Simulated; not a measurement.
Runs of the program on CrTe2. It takes space group P-3m1 (No. 164, trigonal). Conventional cell: a = 3.863 Å, b = 3.863 Å, c = 6.200 Å, α = 90.00°, β = 90.00°, γ = 120.00°. Te (site symmetry 3m) has 3 Cr at 2.71 Å as nearest neighbours. Around Cr (site symmetry -3m) lie 6 Te at 2.71 Å. The cell is a database's computed one.

```csv
spin,fixed moment (μB),k mesh,pressure (GPa),moment (μB),largest force (eV/Å)
"collinear, program default start",0.0,7 × 7 × 4,-4.9,0.00,0.12
"collinear, ferromagnetic start",-,8 × 8 × 5,(c),2.52,0.04
"collinear, ferromagnetic start",3.0,7 × 7 × 4,(a),3.00,(b)
"collinear, ferromagnetic start",1.5,7 × 7 × 4,-2.2,1.50,0.05
"collinear, ferromagnetic start",2.2,7 × 7 × 4,-0.8,2.20,0.01
```

Alike in all rows: task single point; level PBE; potentials or basis built-in PAW; cell as given; cutoff (eV) 420; smearing fermi-dirac 0.05 eV.

Estimate the missing entries.

(a) 0.0; (b) 0.07; (c) -0.6.

Caveats: this functional lacks dispersion, which binds the layers, so the pressure and a relaxed spacing across them are unreliable; the total moment is fixed, so each spin has its own Fermi level (some runs); the thresholds are loose for stress (some runs); a cell with one magnetic atom can't hold antiferromagnetic order, which such compounds often take (some runs).

Cost: 5 timed runs behind this (PBE single point; inputs of 3 atoms) took 2.6 to 10 s of wall time each (median 7.1 s), on 2 threads of Arm Neoverse V1. Launch command: `dft run input.yaml --threads 2 --pin off --max-ram 5632MiB --backend cpu --events-out ev --progress --plain --runs-dir out`. The hosts were shared, so the times are rough. The program was a development build.
